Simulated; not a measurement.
As:

```
CELL_PARAMETERS angstrom
1.82500 -5.50000 0.00000
1.82500 5.50000 0.00000
0.00000 0.00000 4.47000
ATOMIC_POSITIONS crystal
As 0.39000 0.61000 0.56000
As 0.89000 0.11000 0.94000
As 0.61000 0.39000 0.44000
As 0.11000 0.89000 0.06000
```

This isn't the form of As at room conditions, which is rhombohedral.

Program: an electronic-structure code. Alike in all runs: potentials or basis all-electron LAPW, scalar-relativistic; no spin polarisation; cell as given; k mesh 8 × 8 × 6; smearing fermi-dirac 0.05 eV.

Problem. Order these runs on this cell by their pressure, lowest first.
A. level PBEsol; cutoff (eV) 299; basis error allowed 0.001 eV/atom
B. level LDA; cutoff (eV) 275; basis error allowed 0.002 eV/atom
C. level r2SCAN; cutoff (eV) 275; basis error allowed 0.002 eV/atom

Solution. B (-1.9 GPa), A (-0.3 GPa), C (1.4 GPa).

Not every run made on this cell is shown here.

Run times: 3 timed runs behind this (inputs of 4 atoms) needed 54 to 56 s of wall time each, on 2 threads of Arm Neoverse V2 or Intel Xeon Platinum 8375C (Ice Lake). The hosts were shared, and the program was a development build.
